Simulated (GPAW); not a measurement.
# ZrSeS (P3m1) in GPAW: reference runs

Aim: a first look at ZrSeS with PBEsol, on the cell as given and on a disturbed one.

Everything below comes from runs of GPAW 26.7.0. Logs are shortened: lines on timing, memory, paths and dates and some standing lists are left out, and cuts for length are marked. The log counts tension as positive stress, the text compression.

### Step 1. The structure

The structure is trigonal, space group P3m1 (No. 156). The conventional cell has a = 3.750 Å, b = 3.750 Å, c = 6.235 Å, α = 90.00°, β = 90.00°, γ = 120.00°. Around Zr (site symmetry 3m) lie 3 S at 2.57 Å and 3 Se at 2.70 Å. Around Se (site symmetry 3m) lie 3 Zr at 2.70 Å. S (site symmetry 3m) has 3 Zr at 2.57 Å as nearest neighbours.

The cell comes from a database or a generator and needn't be the stable form of this composition.

### Step 2. Single point, PBEsol

The input, run.py:

```python
from ase import Atoms
from ase.dft.bandgap import bandgap
from ase.io import write
from ase.units import Bohr, GPa
from gpaw import GPAW, PW, setup_paths
from gpaw.elf import elf_from_dft_calculation

setup_paths.insert(0, '.')

atoms = Atoms(['Zr', 'Se', 'S'],
              cell=[[3.7500238339, 0.0, 0.0],
                    [-1.8750119169, 3.2476159049, 0.0],
                    [0.0, 0.0, 6.2348208942]],
              scaled_positions=[[0.0, 0.0, 0.01250955],
                                [0.6666666667, 0.3333333333, 0.75337843],
                                [0.3333333333, 0.6666666667, 0.23411203]],
              pbc=True)

calc = GPAW(mode=PW(600),
            xc='PBEsol',
            kpts={'size': (8, 8, 5), 'gamma': True},
            occupations={'name': 'fermi-dirac', 'width': 0.05},
            nbands=24,
            convergence={'density': 1e-05, 'energy': 1e-05},
            maxiter=150,
            txt='gpaw.txt')
atoms.calc = calc
energy = atoms.get_potential_energy()
forces = atoms.get_forces()
stress = atoms.get_stress()
calc.write('gs.gpw')
write('result.traj', atoms)
print(f'Energy: {energy:.6f} eV')
print('Forces (eV/A):')
print(forces.round(4))
print('Stress (GPa):', (stress / GPa).round(3))
print('Fermi level:', round(calc.get_fermi_level(), 4), 'eV')
print(f'Gap: {bandgap(calc)[0]:.4f} eV, direct: {bandgap(calc, direct=True)[0]:.4f} eV')

# fields on the real-space grid
write('density.cube', atoms, data=calc.get_pseudo_density() * Bohr**3)
write('potential.cube', atoms, data=calc.get_electrostatic_potential())
write('elf.cube', atoms, data=elf_from_dft_calculation(calc).data)
```

Potentials or basis: PAW data sets generated in the run's folder for this functional, pw.

Started as:

```sh
> gpaw-setup -f PBEsol S Se Zr
> OMP_NUM_THREADS=1 python run.py
```

gpaw.txt:

```text
__  _  _
 | _ |_)|_||  |
 |__||  | ||/\| - 26.7.0

Input parameters:
  mode=PW(ecut=600.0),
  convergence={'density': 1e-05, 'energy': 1e-05},
  kpts=MonkhorstPack(size=(8, 8, 5), gamma=True),
  maxiter=150,
  nbands=24,
  occupations=Occupations(name='fermi-dirac', width=0.05),
  xc=XC(name='PBEsol')

Diagonalizing LCAO Hamiltonian
Converting LCAO to pw mode

            Se

        S

       Zr

Atoms  # Å, Bohr magnetons
|   | symbol |         x |        y |        z |    initial magnetic moments |
|---|--------|-----------|----------|----------|-----------------------------|
| 0 |     Zr |  0.000000 | 0.000000 | 0.077995 | ( 0.0000,  0.0000,  0.0000) |
| 1 |     Se |  1.875012 | 1.082539 | 4.697180 | ( 0.0000,  0.0000,  0.0000) |
| 2 |      S | -0.000000 | 2.165077 | 1.459647 | ( 0.0000,  0.0000,  0.0000) |

Unit cell  # Å
| periodic |         x |        y |        z |  lengths |     angles |
|----------|-----------|----------|----------|----------|------------|
|      yes |  3.750024 | 0.000000 | 0.000000 | 3.750024 |  90.000000 |
|      yes | -1.875012 | 3.247616 | 0.000000 | 3.750024 |  90.000000 |
|      yes |  0.000000 | 0.000000 | 6.234821 | 6.234821 | 120.000000 |

Number of symmetries: 6
Symmetry operations  # r_c * U_cc + t_c -> r_c
|   | kind |            matrix            |
|---|------|------------------------------|
| 0 |  σ   |  1, 1, 0,  0,-1, 0,  0, 0, 1 |
| 1 |  E   |  1, 0, 0,  0, 1, 0,  0, 0, 1 |
| 2 |  C3  |  0, 1, 0, -1,-1, 0,  0, 0, 1 |
| 3 |  σ   |  0,-1, 0, -1, 0, 0,  0, 0, 1 |
| 4 |  σ   | -1, 0, 0,  1, 1, 0,  0, 0, 1 |
| 5 |  C3  | -1,-1, 0,  1, 0, 0,  0, 0, 1 |

BZ-sampling:
  Number of BZ points: 320
  Number of IBZ points: 40

  Monkhorst-Pack size: [8, 8, 5]
  Monkhorst-Pack shift: [0.0625, 0.0625, 0.0]

K-points  # in reciprocal-cell coordinates
|     |                                coordinates |     weight |
|-----|--------------------------------------------|------------|
|   0 | (  0.00000000,   0.00000000,   0.00000000) | 0.00312500 |
|   1 | (  0.00000000,   0.00000000,   0.20000000) | 0.00625000 |
|   2 | (  0.00000000,   0.00000000,   0.40000000) | 0.00625000 |
|   3 | (  0.12500000,   0.00000000,  -0.40000000) | 0.01875000 |
|   4 | (  0.12500000,   0.00000000,  -0.20000000) | 0.01875000 |
|   5 | (  0.12500000,   0.00000000,   0.00000000) | 0.01875000 |
|   6 | (  0.12500000,   0.00000000,   0.20000000) | 0.01875000 |
|   7 | (  0.12500000,   0.00000000,   0.40000000) | 0.01875000 |
|   8 | (  0.25000000,  -0.12500000,   0.00000000) | 0.01875000 |
|   9 | (  0.25000000,  -0.12500000,   0.20000000) | 0.03750000 |
| ... |                                            |            |
|  39 | (  0.50000000,   0.50000000,   0.40000000) | 0.01875000 |

Plane wave coefficients: 2581
Cutoff: 600.0 eV

Spin-components: 1 (collinear spins)
Bands:           24
Projectors:      16
Spin-degeneracy: 2
Datatype:        complex128

Parallelization:
  kpt:    1
  domain: 1
  band:   1

Density:
  Valence electrons: 24.0
  Components: 1
  Grid points: [24 24 36]
  Charge: 0.0  # |e|

Potential:
  Grid points: [24 24 36]

species:
  Zr:
    name:    Zirconium
    Z:       40.0
    valence: 12
    core:    28
    charge:  0.0  # [|e|]
    compensation charges:
      type: gauss
      rc: 0.40  # [Å]
      lmax: 2
    cutoffs:
      filter: 2.39  # [Å]
      core: 1.59  # [Å]
    projectors
    | kind |    occ | energy [eV] | rcut [Å] |
    |------|--------|-------------|----------|
    |   4s |  2.000 |     -54.429 |    1.323 |
    |   5s |  2.000 |      -4.463 |    1.323 |
    |   4p |  6.000 |     -32.434 |    1.334 |
    |   5p |  0.000 |      -1.454 |    1.334 |
    |   4d |  2.000 |      -3.613 |    1.244 |
    |    d |        |      23.598 |    1.244 |

    Using partial waves for Zr as LCAO basis

  Se:
    name:    Selenium
    Z:       34.0
    valence: 6
    core:    28
    charge:  0.0  # [|e|]
    compensation charges:
      type: gauss
      rc: 0.27  # [Å]
      lmax: 2
    cutoffs:
      filter: 1.77  # [Å]
      core: 2.67  # [Å]
    projectors
    | kind |    occ | energy [eV] | rcut [Å] |
    |------|--------|-------------|----------|
    |   4s |  2.000 |     -17.281 |    0.847 |
    |   4p |  4.000 |      -6.511 |    1.005 |
    |    s |        |       9.930 |    0.847 |
    |    p |        |      20.700 |    1.005 |
    |    d |        |       0.000 |    0.847 |

    Using partial waves for Se as LCAO basis

  S:
    name:    Sulfur
    Z:       16.0
    valence: 6
    core:    10
    charge:  0.0  # [|e|]
    compensation charges:
      type: gauss
      rc: 0.24  # [Å]
      lmax: 2
    cutoffs:
      filter: 1.77  # [Å]
      core: 1.66  # [Å]
    projectors
    | kind |    occ | energy [eV] | rcut [Å] |
    |------|--------|-------------|----------|
    |   3s |  2.000 |     -17.192 |    0.974 |
    |   3p |  4.000 |      -6.978 |    0.979 |
    |    s |        |      10.020 |    0.974 |
    |    p |        |      20.234 |    0.979 |
    |    d |        |       0.000 |    0.900 |

    Using partial waves for S as LCAO basis

Reference energy: -174736.381815  # eV

eigensolver:
  PPCG
  Converge bands: occupied
  niter=2

density mixing:
  MSR1-Mixer
  Pratt-step length: 0.05
  Maximum mixing coefficient: 0.75
  Old densities: 10
  SVD Regularization: 0.005
  Good broyden scale: 1.0
  Trust region scale: 1.0
  Backstep threshold: 4.0
  History deletion threshold: 6.0
  Fourier metric: weight=20.0, sigma=0.015

occupation numbers:
  Fermi-Dirac:
    width: 0.0500  # eV

poisson solver:
  ecut: 4800.0  # eV

xc functional:
  name: PBEsol with 2 nearest neighbor stencil

convergence criteria:
- Maximum integral of absolute [dens]ity change: 1e-05 electrons / valence electron
- Maximum [total energy] change in last 3 cyles: 1e-05 eV / valence electron
- Maximum integral of absolute [eigenst]ate change: 4e-08 eV^2 / valence electron
maximum number of iterations: 150

SCF iterations
|iter     | |      energy | eigst |  dens |
|---------|-|-------------|-------|-------|
|iter:   1| |  -21.099783 | +0.15 |       |
|iter:   2| |  -20.972712 | -1.63 | -1.08 |
|iter:   3| |  -20.542740 | -1.34 | -1.12 |
|iter:   4| |  -20.534308 | -2.32 | -1.60 |
|iter:   5| |  -20.527406 | -2.96 | -1.85 |
|iter:   6| |  -20.524925 | -3.57 | -2.07 |
|iter:   7| |  -20.524852 | -4.87 | -3.06 |
|iter:   8| |  -20.524846c| -6.01 | -3.39 |
|iter:   9| |  -20.524846c| -7.04 | -3.89 |
|iter:  10| |  -20.524846c| -7.57c| -4.59 |
|iter:  11| |  -20.524846c| -8.07c| -5.33c|

Converged in 11 steps
Energy contributions relative to reference atoms: (reference = -174736.381815)

Energy contributions:
  Kinetic:          15.488577
  Coulomb:         -19.307148
  Zero:              0.391041
  External:          0.000000
  Xc:              -17.097290
  Entropy:          -0.000053
  Spinorbit:         0.000000
  ----------------------------
  Free energy:     -20.524873
  Extrapolated:    -20.524846

dipole moment: (-6.362715, -12.156570, -20.886030)  # |e|*Ang

Fermi level: 5.142
Eigenvalues  # (at kpt = [0.000, 0.000, 0.000])
| band index |      eig [eV] | occ [0-2] |
|------------|---------------|-----------|
|          0 |       -44.365 |     2.000 |
|        ... |               |           |
|          4 |        -8.074 |     2.000 |
|          5 |        -6.816 |     2.000 |
|          6 |         0.367 |     2.000 |
|          7 |         1.949 |     2.000 |
|          8 |         1.949 |     2.000 |
|          9 |         4.620 |     2.000 |
[... 8 lines left out ...]
|         18 |        10.257 |     0.000 |
|         19 |        13.993 |     0.000 |
|        ... |               |           |
|         23 |        17.986 |     0.000 |

Gap: 0.647 eV
Transition (v -> c):
  (s=0, k=0, n=11, [0.00, 0.00, 0.00]) -> (s=0, k=39, n=12, [0.50, 0.50, 0.40])
Direct/indirect transitions are different
Direct gap: 1.216 eV
Transition at: (s=0, k=0, n=11, [0.00, 0.00, 0.00])

Forces  # eV/Ang
|        x |       y |        z |
|----------|---------|----------|
| -0.00000 | 0.00000 |  0.09167 |  # Zr   0
|  0.00000 | 0.00000 |  0.10676 |  # Se   1
| -0.00000 | 0.00000 | -0.19820 |  # S    2

Stress tensor  # eV/Ang^3
|         x |         y |         z |
|-----------|-----------|-----------|
|  0.020242 | -0.000000 |  0.000000 |
| -0.000000 |  0.020242 | -0.000000 |
|  0.000000 | -0.000000 |  0.009469 |

# Writing to gs.gpw (mode='')
```

It took 44 s on 1 thread of Arm Neoverse V2, shared host; peak memory 0.22 GiB.

What came out:

```
Free energy            : -20.5249 eV
Pressure               : -2.7 GPa
Largest force          : 0.198 eV/Å
Band gap on the k mesh : 0.65 eV, indirect (least direct gap 1.22 eV)
```

Forces in eV/Å, atoms in the order of the input:
```
Zr   0.000  0.000  0.092
Se   0.000  0.000  0.107
S    0.000  0.000 -0.198
```

Stress tensor (GPa, compression positive):
```
-3.24  0.00  0.00
 0.00 -3.24  0.00
 0.00  0.00 -1.52
```

Caveat: an odd mesh through Γ misses points on the zone boundary, where band edges often lie; this functional lacks dispersion, which binds the layers, so the pressure and a relaxed spacing across them are unreliable. A hybrid or GW would open this gap; PBEsol tends to underestimate it.

### Step 3. Single point, PBEsol (atoms moved at random, drawn with an rms of 0.05 Å)

Edit run.py of step 2 so:

```diff
@@ -3,5 +3,4 @@
 from ase.io import write
-from ase.units import Bohr, GPa
+from ase.units import GPa
 from gpaw import GPAW, PW, setup_paths
-from gpaw.elf import elf_from_dft_calculation
 
@@ -13,5 +12,5 @@
                     [0.0, 0.0, 6.2348208942]],
-              scaled_positions=[[0.0, 0.0, 0.01250955],
-                                [0.6666666667, 0.3333333333, 0.75337843],
-                                [0.3333333333, 0.6666666667, 0.23411203]],
+              scaled_positions=[[-0.009991, -0.021095, 0.015026],
+                                [0.663443, 0.335956, 0.756867],
+                                [0.34047, 0.663135, 0.230975]],
               pbc=True)
@@ -38,6 +37 @@
 print(f'Gap: {bandgap(calc)[0]:.4f} eV, direct: {bandgap(calc, direct=True)[0]:.4f} eV')
-
-# fields on the real-space grid
-write('density.cube', atoms, data=calc.get_pseudo_density() * Bohr**3)
-write('potential.cube', atoms, data=calc.get_electrostatic_potential())
-write('elf.cube', atoms, data=elf_from_dft_calculation(calc).data)
```

Potentials or basis: PAW data sets generated in the run's folder for this functional, pw.

Started as:

```sh
> gpaw-setup -f PBEsol S Se Zr
> OMP_NUM_THREADS=1 python run.py
```

It took 2.7 min on 1 thread of Arm Neoverse V2, shared host; peak memory 0.42 GiB.

The run converged. Its results:

```yaml
Free_energy: -20.5155 eV
Pressure: -1.6 GPa
Largest_force: 0.265 eV/Å
Band_gap_on_the_k_mesh: 0.67 eV, indirect (least direct gap 1.23 eV)
```

Forces on the atoms (eV/Å):
```
Zr   0.090  0.206 -0.080
Se   0.133 -0.134 -0.043
S   -0.223 -0.072  0.123
```

Stress tensor (GPa, compression positive):
```
-2.27  0.39 -1.07
 0.39 -2.35  0.24
-1.07  0.24 -0.08
```

Levels at points of the mesh, in eV from the valence-band top:
```
           k point  band 9  band 10  band 11  band 12  band 13  band 14  band 15  band 16
(0.00, 0.00, 0.00)   -2.97    -0.25    -0.07     0.00     1.23     1.29     2.01     4.63
(0.00, 0.50, 0.00)   -2.76    -2.63    -1.83    -1.13     0.87     2.77     3.03     5.29
(0.50, 0.00, 0.00)   -2.64    -2.57    -1.87    -1.20     0.82     2.75     2.99     5.09
(0.50, 0.50, 0.00)   -2.74    -2.64    -1.78    -1.19     0.88     2.76     3.02     5.12
```

Caveat: an odd mesh through Γ misses points on the zone boundary, where band edges often lie.
